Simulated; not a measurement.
Computed with DFT PBE, scalar-relativistic, plane waves, PAW. All cells share a 420 eV cutoff and Γ-centred k meshes spaced at most about 0.3 Å⁻¹ (about 0.25 or finer for metals, 2π included). No spin polarisation.

These are static total energies at zero pressure.

Two forms of Ti6O were relaxed alike.

A.

Space group P-31c (No. 163). a = 5.115 Å, b = 5.115 Å, c = 9.488 Å, α = 90.00°, β = 90.00°, γ = 120.00°
```json
{"atom": "Ti", "site": "12i", "symmetry": "1", "x": "0.6682", "y": "0.6638", "z": "0.3809"}
{"atom": "O", "site": "2d", "symmetry": "3.2", "x": "0.6667", "y": "0.3333", "z": "0.2500"}
```

B.

Space group Fm-3m (No. 225). a = 8.032 Å, b = 8.032 Å, c = 8.032 Å, α = 90.00°, β = 90.00°, γ = 90.00°
```json
{"atom": "Ti", "site": "24e", "symmetry": "4m.m", "x": "0.2579", "y": "0.0000", "z": "0.0000"}
{"atom": "O", "site": "4a", "symmetry": "m-3m", "x": "0.0000", "y": "0.0000", "z": "0.0000"}
```

**Question.** Which is lower in energy, and by how much?

**Answer.** A is lower, by 0.83 eV/atom. A has space group P-31c (No. 163), 15.4 Å³/atom and no gap on its mesh; B has space group Fm-3m (No. 225), 18.5 Å³/atom and no gap. The denser one is the lower, and pressure would at first widen the difference. In A, Ti has 1 O at 2.09 Å and 12 Ti at 2.83–3.03 Å; O is surrounded by 6 Ti at 2.09 Å. In B, Ti has 1 O at 2.07 Å, 4 Ti at 2.75 Å and 4 Ti at 2.93 Å; around O lie 6 Ti at 2.07 Å. Origin: A, reached from a cell as deposited in COD, among other starts; B, invented.

A magnetic state wasn't ruled out in cells without spin, among them P-31c. Cells relaxed within their symmetry can be saddle points.
